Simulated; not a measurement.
## Relaxation of W12S23Cl

All numbers below come from an electronic-structure code, DFT PBE+D3(BJ), scalar-relativistic, plane waves, PAW. Run with 420 eV cutoff, 2×2×2 k-mesh, Gaussian smearing of 0.01 eV, no spin polarisation.

What was changed: Cl on a S site (Wyckoff letter i), charge +1, atoms relaxed at the host's cell.

Spin–orbit coupling is left out, which can shift energies with elements as heavy as these.

In a supercell of 36 atoms the defect feels its periodic images.

Spin polarisation was left out.

Command:

```bash
dft run input.yaml --threads 4 --pin off --max-ram 10240MiB --backend cpu --events-out ev --progress --plain --runs-dir out
```

Input:

```yaml
crystal:
  lattice:
    - [0.0, -10.9455796992, 0.0]
    - [9.4791500786, 5.4727898496, 0.0]
    - [0.0, 0.0, 16.939467204]
  atoms:
    - { symbol: W, position: [0.6619013878, 0.1632164958, 0.0006787908] }
    - { symbol: W, position: [0.3339405788, 1.0006035402, 0.0003053468] }
    - { symbol: W, position: [0.502774557, 0.3335377423, 0.0003532707] }
    - { symbol: W, position: [0.1663375634, 0.1671252374, 0.0003085728] }
    - { symbol: W, position: [0.83336193, 0.0030101506, 0.0003586123] }
    - { symbol: W, position: [0.6668641919, 0.6664556564, 0.0002994661] }
    - { symbol: W, position: [0.3327740889, 0.4999806727, 0.0003027249] }
    - { symbol: W, position: [0.0033147368, 0.3337985843, -3.39169e-05] }
    - { symbol: W, position: [0.500359495, 0.8340725834, 0.000302067] }
    - { symbol: W, position: [0.1638843501, 0.6641391405, 0.000366534] }
    - { symbol: W, position: [0.8344392182, 0.5047705112, 0.0017314785] }
    - { symbol: W, position: [-0.0002902532, 0.8329272066, 0.0003039323] }
    - { symbol: Cl, position: [0.8337850683, 0.334567134, 0.9007333513] }
    - { symbol: S, position: [0.49879837, 0.1657534194, 0.9065414527] }
    - { symbol: S, position: [0.6666303003, 0.5012986468, 0.9065377072] }
    - { symbol: S, position: [0.334900353, 0.333544277, 0.9077951117] }
    - { symbol: S, position: [0.0011448981, 0.1668230544, 0.9065485866] }
    - { symbol: S, position: [0.8332839206, 0.8350667142, 0.9078099833] }
    - { symbol: S, position: [0.5000121978, 0.6668486219, 0.907333749] }
    - { symbol: S, position: [0.1678673296, 0.5003058121, 0.9065494226] }
    - { symbol: S, position: [0.6655333612, -0.0009653642, 0.9065813041] }
    - { symbol: S, position: [0.3317963017, 0.832004207, 0.9078107809] }
    - { symbol: S, position: [4.1266e-05, 0.6680600033, 0.9065566906] }
    - { symbol: S, position: [0.1666541287, 0.0002059632, 0.9073404262] }
    - { symbol: S, position: [0.8333682664, 0.3335292835, 0.090491853] }
    - { symbol: S, position: [0.5000326529, 0.16575817, 0.0940349584] }
    - { symbol: S, position: [0.6678439225, 0.5013132325, 0.0940439278] }
    - { symbol: S, position: [0.3345424499, 0.3335482411, 0.0931009887] }
    - { symbol: S, position: [0.001144853, 0.1680510483, 0.0940357606] }
    - { symbol: S, position: [0.8332822913, 0.8346994529, 0.0930890282] }
    - { symbol: S, position: [0.5000025015, 0.6668455157, 0.0934271051] }
    - { symbol: S, position: [0.1666776219, 0.4990821393, 0.0940391016] }
    - { symbol: S, position: [0.6655369488, 0.0002373334, 0.0940065121] }
    - { symbol: S, position: [0.3321942419, 0.8323878468, 0.093093672] }
    - { symbol: S, position: [-0.0011826923, 0.6668543783, 0.0940391218] }
    - { symbol: S, position: [0.1666476477, 0.0002013546, 0.0934319051] }
  host:
    lattice:
      - [3.1597166929, 0.0, 0.0]
      - [-1.5798583464, 2.7363949248, 0.0]
      - [0.0, 0.0, 16.939467204]
    atoms:
      - { symbol: W, position: [0.3333333333, 0.6666666667, 0.0] }
      - { symbol: S, position: [0.6666666667, 0.3333333333, 0.9069626206] }
      - { symbol: S, position: [0.6666666667, 0.3333333333, 0.0930373794] }
total_charge: 1
basis:
  ecutwfc: 420
  xc_grid: 2
kpoints:
  mp_grid: { grid: [2, 2, 2], shift: [0.0, 0.0, 0.0] }
hamiltonian:
  xc: pbe
  dispersion: d3bj
scf:
  occupations: { method: gaussian, width: 0.01 }
output:
  forces: true
  stress: false
  eigenvalues: true
  charged_corrections:
    defect_position: [0.83333333, 0.33333333, 0.90696262]
    epsilon: [[5.6102, 0.0, 0.0], [0.0, 5.6102, 0.0], [0.0, 0.0, 1.4325]]
  write_density: true
  write_potential: true
  elf: true
  volumetric_format: npy
relax:
  adjacent_minimum: "off"
  f_tol: 0.025
  max_steps: 45
```

F is the free energy.

Steps:

```csv
step,F − F(1) (eV),largest force component (eV/Å)
1,0.0000,0.853
2,-0.0211,0.325
3,-0.0575,0.037
4,-0.0576,0.006
```

Relaxed structure:

```yaml
crystal:
  lattice:
    - [0.00000, -10.94558, 0.00000]
    - [9.47915, 5.47279, 0.00000]
    - [0.00000, 0.00000, 16.93947]
  atoms:
    - { symbol: W, position: [0.66438, 0.16464, 0.99997] }
    - { symbol: W, position: [0.33274, 0.99966, 0.00030] }
    - { symbol: W, position: [0.50133, 0.33360, 0.00039] }
    - { symbol: W, position: [0.16728, 0.16695, 0.00030] }
    - { symbol: W, position: [0.83334, 0.00159, 0.00039] }
    - { symbol: W, position: [0.66669, 0.66754, 0.00030] }
    - { symbol: W, position: [0.33393, 0.50025, 0.00030] }
    - { symbol: W, position: [0.00230, 0.33360, 0.99997] }
    - { symbol: W, position: [0.49940, 0.83301, 0.00030] }
    - { symbol: W, position: [0.16535, 0.66561, 0.00039] }
    - { symbol: W, position: [0.83334, 0.50256, 0.99997] }
    - { symbol: W, position: [0.99999, 0.83419, 0.00030] }
    - { symbol: Cl, position: [0.83334, 0.33360, 0.90320] }
    - { symbol: S, position: [0.49853, 0.16590, 0.90703] }
    - { symbol: S, position: [0.66623, 0.50131, 0.90703] }
    - { symbol: S, position: [0.33448, 0.33360, 0.90731] }
    - { symbol: S, position: [0.00104, 0.16649, 0.90703] }
    - { symbol: S, position: [0.83334, 0.83475, 0.90731] }
    - { symbol: S, position: [0.50000, 0.66694, 0.90722] }
    - { symbol: S, position: [0.16815, 0.50071, 0.90703] }
    - { symbol: S, position: [0.66564, 0.99879, 0.90703] }
    - { symbol: S, position: [0.33219, 0.83246, 0.90731] }
    - { symbol: S, position: [0.00045, 0.66841, 0.90703] }
    - { symbol: S, position: [0.16667, 0.00027, 0.90722] }
    - { symbol: S, position: [0.83334, 0.33360, 0.09087] }
    - { symbol: S, position: [0.50041, 0.16583, 0.09351] }
    - { symbol: S, position: [0.66819, 0.50138, 0.09351] }
    - { symbol: S, position: [0.33432, 0.33360, 0.09347] }
    - { symbol: S, position: [0.00111, 0.16845, 0.09351] }
    - { symbol: S, position: [0.83334, 0.83457, 0.09346] }
    - { symbol: S, position: [0.50001, 0.66694, 0.09365] }
    - { symbol: S, position: [0.16626, 0.49876, 0.09351] }
    - { symbol: S, position: [0.66556, 0.00067, 0.09351] }
    - { symbol: S, position: [0.33236, 0.83263, 0.09347] }
    - { symbol: S, position: [0.99849, 0.66653, 0.09351] }
    - { symbol: S, position: [0.16667, 0.00027, 0.09365] }
```

The run converged. Time: 5 min on 4 threads of Intel(R) Xeon(R) Platinum 8259CL CPU @ 2.50GHz (Skylake/Cascade Lake) (shared host), peak memory 6.8 GiB.